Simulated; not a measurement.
Electronic bands of the Al3Os2 (1 1 0) slab, simulated with the program.

Miller indices refer to the conventional cell of I4/mmm (No. 139), a = 3.128 Å, b = 3.128 Å, c = 14.254 Å, α = 90.00°, β = 90.00°, γ = 90.00°.

The slab has 5 planes, was cut to end in Al3Os2 at the top (+c) and Al3Os2 at the bottom, and its atoms stand where a relaxation without spin-orbit coupling left them. Listed are levels within 1.2 eV of the Fermi level, the 22 nearest at most. Weights are Löwdin projections on the datasets' atomic orbitals, as shares of the full norm: they are low for levels that spill into the vacuum or into shells that a dataset lacks. Two planes next to each face count as outer, 4 of 5 in all, so a level spread evenly over the slab has a weight near 0.80.

```xyz
25
Lattice="4.4243 0.0000 0.0000 -2.2122 7.1269 0.0000 0.0000 0.0000 23.8486" Properties=species:S:1:pos:R:3 pbc="T T T"
Al    2.2122    0.0000    7.5451
Al    0.0007    4.3090    7.3591
Al    2.2115    2.8179    7.3591
Os   -0.0011    1.4376    7.5959
Os    2.2132    5.6893    7.5959
Al    0.0000    0.0000    9.7814
Al    2.2115    4.3097    9.6851
Al    0.0006    2.8172    9.6851
Os    2.2127    1.5614    9.7268
Os   -0.0005    5.5655    9.7268
Al    2.2122    0.0000   11.9243
Al    0.0004    4.3193   11.9243
Al    2.2118    2.8075   11.9243
Os   -0.0004    1.5411   11.9243
Os    2.2125    5.5858   11.9243
Al    0.0000    0.0000   14.0672
Al    2.2115    4.3097   14.1636
Al    0.0006    2.8172   14.1636
Os    2.2127    1.5614   14.1219
Os   -0.0005    5.5655   14.1219
Al    2.2122    0.0000   16.3035
Al    0.0007    4.3090   16.4896
Al    2.2115    2.8179   16.4896
Os   -0.0011    1.4376   16.2527
Os    2.2132    5.6893   16.2527
```

All numbers below come from DFT PBE, scalar-relativistic, plane waves, PAW.

Settings: cutoff 420 eV, Γ-centred mesh 8×5×1 on the computed 25-atom cell, Gaussian smearing of 0.10 eV; no spin polarisation. The cell repeats along c with a dipole correction in the vacuum.

Run with
```bash
dft run input.yaml --threads 4 --pin off --max-ram 10240MiB --backend cpu --events-out ev --progress --plain --runs-dir out
```

7.6 min on 4 threads of Arm Neoverse V2, on a shared host, peak memory 5.2 GiB

Levels at k1 (0.500, 0.000), in eV from the Fermi level, with weights (averaged over levels within 1.5 meV, which needn't be degenerate by symmetry):
| level | outer two planes of both faces |
| --- | --- |
| -1.153 | 0.88 |
| -1.039 | 0.88 |
| -0.987 | 0.88 |
| -0.977 | 0.86 |
| -0.921 | 0.76 |
| -0.670 | 0.82 |
| -0.567 | 0.94 |
| -0.386 | 0.88 |
| -0.270 | 0.66 |
| -0.268 | 0.92 |
| -0.211 | 0.74 |
| -0.075 | 0.80 |
| -0.009 | 0.86 |
| 0.284 | 0.94 |
| 0.397 | 0.86 |

Levels at Γ (0.000, 0.000), in eV from the Fermi level, with weights (averaged over levels within 1.5 meV, which needn't be degenerate by symmetry):
```csv
level,levels within 1.5 meV,outer two planes of both faces
-1.164,1,0.74
-1.124,1,0.58
-1.027,1,0.84
-0.965,1,0.64
-0.909,1,0.96
-0.864,1,0.64
-0.770,1,0.96
-0.728,1,0.90
-0.531,1,0.96
-0.376,1,0.96
-0.314,1,0.80
-0.260,1,0.92
-0.108,1,0.76
-0.046,1,0.72
0.120,1,0.78
0.246,1,0.92
0.469,2,0.80
0.952,1,0.82
1.005,1,0.84
```

Levels at k2 (0.000, 0.500), in eV from the Fermi level, with weights (averaged over levels within 1.5 meV, which needn't be degenerate by symmetry):
| level | levels within 1.5 meV | outer two planes of both faces |
| --- | --- | --- |
| -1.060 | 1 | 0.90 |
| -0.900 | 1 | 0.46 |
| -0.881 | 1 | 0.90 |
| -0.685 | 2 | 1.00 |
| -0.575 | 1 | 0.96 |
| -0.573 | 1 | 0.90 |
| -0.503 | 1 | 0.94 |
| -0.408 | 1 | 0.76 |
| -0.383 | 1 | 0.62 |
| -0.370 | 1 | 0.96 |
| -0.215 | 1 | 0.92 |
| -0.198 | 1 | 0.88 |
| -0.016 | 1 | 0.74 |
| 0.021 | 1 | 0.80 |
| 0.115 | 1 | 0.78 |
| 0.322 | 1 | 0.68 |
| 0.632 | 1 | 0.88 |
| 0.931 | 1 | 0.82 |
| 0.982 | 1 | 0.80 |
| 1.044 | 1 | 0.82 |
| 1.103 | 1 | 0.78 |

Bands cross the Fermi level. With 5 planes the outer ones are most of the slab, so weights don't single out surface states. The work function of the top face is 4.80 eV. In a slab this thin the states of the two faces can couple and split. Spin-orbit coupling is left out, which matters for the bands of heavy elements. Al3Os2 comes from a database of computed cells and wasn't matched to a measured crystal.
